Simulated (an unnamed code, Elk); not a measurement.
## Deep levels in SrTe

```yaml
crystal:
  lattice:
    - [0.00000, 3.35584, 3.35584]
    - [3.35584, 0.00000, 3.35584]
    - [3.35584, 3.35584, 0.00000]
  atoms:
    - { symbol: Sr, position: [0.00000, 0.00000, 0.00000] }
    - { symbol: Te, position: [0.50000, 0.50000, 0.50000] }
```

Atoms are numbered in the order listed.

The cell is the one relaxed in the Materials Project (mp-1958), not relaxed further here; entries there can be hypothetical.

Computed with DFT, PBE, all-electron APW+lo, Dirac cores, scalar-relativistic bands (Elk 11.2.3 with local patches).

Numerical set-up: a Γ-centred 6×6×6 k mesh, Fermi–Dirac smearing of 0.0272 eV, R·Kmax = 8 on the mean sphere radius, lmax = 10, no spin polarisation; local orbitals for empty d or f shells were added to the species files; the unnamed code's LAPW agrees with Elk's plain run of this crystal within 0.15 eV in the gap (where the two part, Elk's levels and gaps are left out).

Levels are Kohn–Sham eigenvalues in eV below the valence-band top. Cores are solved by the Dirac equation on point nuclei, without Breit or QED terms; the bands are scalar-relativistic. These are initial-state values: measured binding energies are usually larger (except deep s levels of the heaviest atoms), while splittings and shifts carry over better.

Sr1 (sphere radius 2.60 bohr, 35.93 e inside): 1s 15924.9, 2s 2150.6, 2p1/2 1956.55, 2p3/2 1888.13, 3s 327.36, 3p1/2 256.90, 3p3/2 246.41, 3d3/2 122.78, 3d5/2 120.95
Te2 (sphere radius 2.60 bohr, 50.08 e inside): 1s 31600.5, 2s 4838.9, 2p1/2 4533.1, 2p3/2 4258.6, 3s 957.75, 3p1/2 832.06, 3p3/2 780.90, 3d3/2 559.29, 3d5/2 548.59, 4s 157.68, 4p1/2 114.50, 4p3/2 104.79

Problem. What are the spin–orbit splittings of the core shells of Sr1?

Solution. 2p 68.4 eV, 3p 10.5 eV, 3d 1.8 eV.

Wall-clock with 2 atoms in the input: unnamed code, 15 s on one thread (processor not recorded). Time covers all that its run computed. Some hosts were shared, and the unnamed code was a development build.
